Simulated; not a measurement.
**Clamped-ion strain scan in Ti3Si**

Method: DFT PBE, scalar-relativistic, plane waves, PAW. The runs took a 420 eV cutoff, a Γ-centred 14×14×14 mesh and Gaussian smearing (0.15 eV). Collinear spins, started from moments 0.2, 0.2, 0.9, 0.0 μB in atom order; the magnetic state may not be the lowest. Energies are free energies at this smearing, counted from the undisturbed cell; pressure is positive in compression.

Zero of the scan (relaxed at this level; with this scan's settings it stands at -0.1 GPa; it needn't be the usual structure):

```
CELL_PARAMETERS angstrom
0.00000 3.14501 3.14501
3.14501 0.00000 3.14501
3.14501 3.14501 0.00000
ATOMIC_POSITIONS crystal
Ti 0.75000 0.75000 0.75000
Ti 0.25000 0.25000 0.25000
Ti 0.00000 0.00000 0.00000
Si 0.50000 0.50000 0.50000
```

The cell is strained by ε times the Voigt pattern (0, 0, 1, 0, 0, 0) (xx, yy, zz, yz, xz, xy; engineering shear) with fractional coordinates fixed. The cell is metallic on the mesh throughout.

```csv
ε,ΔE (meV/atom)
-0.0400,12.9
-0.0200,3.0
0.0000,0.0
0.0100,0.8
0.0300,6.3
```

Problem. Predict the pressure (GPa) at each point.

Solution.
```csv
ε,pressure (GPa)
-0.0400,5.7
-0.0200,2.7
0.0000,-0.1
0.0100,-1.3
0.0300,-3.7
```

Cost: 5 runs of about 4.9 core-minutes in all, on Intel Xeon Platinum 8259CL (Skylake/Cascade Lake) (shared hosts).